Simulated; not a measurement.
## LiZn at several levels of theory

One geometry, relaxed with PBE, and single points on it; plane waves with PAW potentials, scalar-relativistic unless the row names spin-orbit coupling. No spin polarisation. Meshes are on the primitive cell of 4 atoms. Gaps are the least over mesh and band path; pressure is positive in compression. Smearing is Gaussian, 0.10 eV.

```cif
data_structure
_symmetry_space_group_name_H-M 'P 1'
_symmetry_Int_Tables_number 1
_cell_length_a 4.3561
_cell_length_b 4.3561
_cell_length_c 4.3561
_cell_angle_alpha 60.000
_cell_angle_beta 60.000
_cell_angle_gamma 60.000
_cell_volume 58.45
loop_
_atom_site_label
_atom_site_type_symbol
_atom_site_fract_x
_atom_site_fract_y
_atom_site_fract_z
_atom_site_occupancy
Li1 Li 0.50000 0.50000 0.50000 1
Li2 Li 0.75000 0.75000 0.75000 1
Zn1 Zn 0.00000 0.00000 0.00000 1
Zn2 Zn 0.25000 0.25000 0.25000 1
```

| level | cutoff (eV) | k mesh | gap (eV) | pressure (GPa) | rough cost with bands (core-min) |
| --- | --- | --- | --- | --- | --- |
| PBE | 420 | 12×12×12 | 0 | 0.0 | 0.8 |
| r2SCAN | 500 | 12×12×12 | 0 | -1.4 | 1 |
| LDA | 420 | 12×12×12 | 0 | -4.8 | 0.8 |

Hardware used for the timed runs behind this: one thread of Intel Xeon Platinum 8375C (Ice Lake). The hosts were shared, and the program was a development build.
